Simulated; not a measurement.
Predict the output of the script below (Python API).

Script `plan_laceos4.py`:
```python
# -*- coding: utf-8 -*-
import dft as az


def main():
    xtal = (
        az.Lattice.from_parameters(5.420348, 5.420348, 5.420348, alpha=60.0, beta=60.0, gamma=60.0)
        .atom('La', [0.0, 0.0, 0.0])
        .atom('Ce', [0.75, 0.75, 0.75])
        .atom('Os', [0.3751703, 0.3751703, 0.3751703])
        .atom('Os', [0.3751703, 0.87448909, 0.3751703])
        .atom('Os', [0.87448909, 0.3751703, 0.3751703])
        .atom('Os', [0.3751703, 0.3751703, 0.87448909])
        .moments(Ce=1)
    )

    calc = (
        xtal.calculation()
        .basis(45 * az.Ry)
        .kpoints(5, 5, 5)
        .spin('collinear')
        .occupations('Marzari-Vanderbilt', width=0.05)
        .pseudopotentials('paw')
        .functional(az.Functional.R2SCAN)
    )
    session = calc.session()
    print('features:', ', '.join(session.active_features))
    print('SCF threshold (eV):', session.dr2_threshold)
    planned = session.plan(dry_run=True)
    told = planned.describe()
    for name in ('ecut_ev', 'ecutrho_ev', 'n_bands', 'nominal_top_band', 'n_pw_range', 'fft_dense', 'fft_smooth', 'n_sym_ops', 'cell_volume_ang3'):
        print(f'{name:18s} {told[name]}')
    print('irreducible k-points and weights')
    for k, weight in zip(told.kpoints_frac, told.kweights):
        print(f'  {k[0]:8.4f} {k[1]:8.4f} {k[2]:8.4f}  {weight:.5f}')


if __name__ == '__main__':
    main()
```

Running `python plan_laceos4.py` prints:
```text
features: FinerXcGrid, AnyPaw, Paw, Mgga, R2scan, FractionalOccupations, ColdSmearing, CollinearSpin
SCF threshold (eV): 1e-07
ecut_ev            612.25619053473
ecutrho_ev         2449.02476213892
n_bands            54
nominal_top_band   44
n_pw_range         [3839, 3904]
fft_dense          [45, 45, 45]
fft_smooth         [45, 45, 45]
n_sym_ops          24
cell_volume_ang3   112.607291549068
irreducible k-points and weights
    0.0000   0.0000   0.0000  0.00800
    0.0000   0.0000   0.2000  0.06400
    0.0000   0.0000   0.4000  0.06400
    0.0000   0.2000   0.2000  0.04800
    0.0000   0.2000   0.4000  0.19200
    0.0000   0.2000  -0.4000  0.19200
    0.0000   0.2000  -0.2000  0.09600
    0.0000   0.4000   0.4000  0.04800
    0.0000   0.4000  -0.4000  0.09600
    0.2000   0.4000  -0.4000  0.19200
```

The structure comes from a database and needn't be a stable phase.

Run time: the run behind this (6 atoms in its input) took 1.6 s of wall time on one thread of Intel Xeon Platinum 8488C (Sapphire Rapids). The host was shared, and the program was a development build.
